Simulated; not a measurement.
A plane-wave DFT run (scalar-relativistic PAW potentials unless the input names others): input and command.

```yaml
crystal:
  lattice:
    - [0.0, 1.9544544216, 1.9544544216]
    - [1.9544544216, 0.0, 1.9544544216]
    - [1.9544544216, 1.9544544216, 0.0]
  atoms:
    - { symbol: li, position: [0.0, 0.0, 0.0] }
    - { symbol: F, position: [0.5, 0.5, 0.5] }
basis:
  ecutwfc: 420
kpoints:
  mp_grid: { grid: [10, 10, 10] }
hamiltonian:
  xc: lda
scf:
  occupations: { method: fixed }
  max_iter: 80
output:
  forces: true
  eigenvalues: true
  stress: true
```

```bash
dft run input.yaml --threads 1 --pin off --max-ram 1228MiB --backend cpu --events-out ev --progress --plain --runs-dir out
```

Q: What is wrong with this input?

A: The program refuses it, because of an unknown element (crystal.atoms[0].symbol: "Li" → "li"). With the sound run's settings it is accepted.

Abridged log:
```
Error: YAML parse error: error: line 7 column 17: `li` is not an element symbol (H … Og, case-exact)
 --> <input>:7:17
  |
5 |     - [1.9544544216, 1.9544544216, 0.0]
6 |   atoms:
7 |     - { symbol: li, position: [0.0, 0.0, 0.0] }
  |                 ^ `li` is not an element symbol (H … Og, case-exact)
8 |     - { symbol: F, position: [0.5, 0.5, 0.5] }
9 | basis:
  |
```